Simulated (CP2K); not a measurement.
The system is SiC (Moissanite 3C).

```xyz
2
Lattice="3.0816 0.0000 0.0000 1.5408 2.6687 0.0000 1.5408 0.8896 2.5161" Properties=species:S:1:pos:R:3 pbc="T T T"
Si    0.0000    0.0000    0.0000
C     4.6224    2.6687    1.8871
```

Program: CP2K 2026.2. Alike in all runs: task band structure; no spin polarisation; cell as given; k mesh 10 × 10 × 10.

Problem. Order these runs on this cell by their pressure, lowest first.
A. level LDA; potentials or basis GTH_POTENTIALS Si GTH-PADE-q4, C GTH-PADE-q4; TZVP-MOLOPT-PBE-GTH basis; smearing fermi-dirac 0.01 eV; EPS_DEFAULT 1.0E-9; NGRIDS 5; points a segment of the path (NPOINTS) 6; bands added on the path 6; CUTOFF of the grids 450 Ry
B. level PBEsol; potentials or basis POTENTIAL_UZH Si GTH-PBE-q4, C GTH-PBE-q4; TZVP-MOLOPT-PBE-GTH basis; smearing fermi-dirac 0.01 eV; EPS_DEFAULT 1.0E-10; NGRIDS 5; points a segment of the path (NPOINTS) 8; bands added on the path 2; CUTOFF of the grids 450 Ry
C. level r2SCAN; potentials or basis POTENTIAL_UZH Si GTH-SCAN-q4, C GTH-SCAN-q4; TZVP-MOLOPT-SCAN-GTH basis; smearing fermi-dirac 0.1 eV; EPS_DEFAULT 1.0E-9; NGRIDS 4; points a segment of the path (NPOINTS) 10; bands added on the path 4; CUTOFF of the grids 675 Ry

Solution. A (-5.4 GPa), C (-0.9 GPa), B (1.7 GPa).

Caveats: the basis of atomic orbitals isn't converged, which shifts pressures, moduli and gaps; the potentials were made for another functional, which shifts forces and pressure (some runs).

Runs at the PBE level aren't shown here.

Wall times with 2 atoms in the input: LDA band structure, 39 s; r2SCAN band structure, 61 s; PBEsol band structure, 75 s. They ran on 2 threads of Arm Neoverse V1. Launch command: `OMP_NUM_THREADS=2 cp2k.psmp -i sic_bands.inp -o sic_bands.out`. This isn't a like-for-like benchmark. The hosts were shared with other jobs, which can slow a run.
